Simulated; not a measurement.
## EuPtAs

The computed numbers are results of PBE, scalar-relativistic (collinear spin) in a plane-wave PAW code at 420 eV, 10×10×10 k-mesh, Gaussian smearing of 0.05 eV. The datasets are the program's generated set soft_2.

```
CELL_PARAMETERS angstrom
-2.11433 2.11433 7.55692
2.11433 -2.11433 7.55692
2.11433 2.11433 -7.55692
ATOMIC_POSITIONS crystal
As 0.08106 0.08106 0.00000
As 0.83106 0.33106 0.50000
Eu 0.49971 0.49971 0.00000
Eu 0.24971 0.74971 0.50000
Pt 0.66631 0.16631 0.50000
Pt 0.91631 0.91631 0.00000
```

The chain of runs began from a structure of the Materials Project database, expanded in volume; all values here are this work's own. Such entries can be computed or ordered models and not known phases.

Magnetic state: ferromagnetic, site spin moments Eu 6.68 μB.

The cell has space group I4_1md (read at 0.01 Å). In it the stress is 0.01, 0.01, 0.00, 0.00, 0.00, 0.00 GPa and the largest force component 0.006 eV/Å. Each change below starts from this cell, without further relaxation. Stress is in GPa, positive in compression, in the order xx, yy, zz, yz, xz, xy; energies are counted from the cell above and are free energies with the smearing's entropy, which match forces and stress in a metal.

What happens when atom 1 (As) is moved by 0.12 Å along x?

The energy changes by 18.9 meV per cell, and the force on it along the shift is -0.314 eV/Å (−F/u = 2.62 eV/Å²). Stress: 0.05, -0.01, -0.05, 0.00, -0.33, 0.00.
```
atom  Fx (eV/Å)     Fy      Fz
 As1     -0.314  0.000   0.002
 As2     -0.014  0.000  -0.006
 Eu3      0.193  0.000  -0.015
 Eu4      0.066  0.000   0.006
 Pt5      0.063  0.000   0.000
 Pt6      0.007  0.000   0.013
```

What happens when atom 1 (As) is moved by 0.20 Å along y?

The energy changes by 217.1 meV per cell, and the force on it along the shift is -2.246 eV/Å (−F/u = 11.23 eV/Å²). Stress: 0.37, 1.67, 0.86, 2.32, 0.00, 0.00.
```
atom  Fx (eV/Å)      Fy      Fz
 As1      0.000  -2.246  -0.531
 As2      0.000  -0.027   0.035
 Eu3      0.000   0.358  -0.082
 Eu4      0.000  -0.051   0.012
 Pt5      0.000   1.772   0.524
 Pt6      0.000   0.194   0.043
```

A single strain component, atoms carried along, gave the stress 1.40, 0.52, 0.65, 0.00, 0.00, 0.00. Which component, and about how large?

An engineering strain of -1 % in xx; the energy changes by 5.9 meV per cell.

A single strain component, atoms carried along, gave the stress -0.59, -0.59, -1.84, 0.00, 0.00, 0.00. Which component, and about how large?

An engineering strain of 1 % in zz; the energy changes by 7.9 meV per cell.

Without a U the 4f levels of Eu lie too near the Fermi level, so their share of the states there, and what hangs on it, is overstated. These numbers lack spin–orbit coupling. The run wasn't fully tested for a lower electronic state. Site moments are of spin, integrated over atomic spheres.

Cost: 5 timed runs behind this (inputs of 6 atoms) needed 27 to 93 s of wall time each (median 65 s), on 4 threads of AMD EPYC 9R45 (Zen 5). Launch command: `dft run input.yaml --threads 4 --pin off --max-ram 7168MiB --backend cpu --events-out ev --progress --plain --runs-dir out`. The hosts were shared, and the program was a development build.
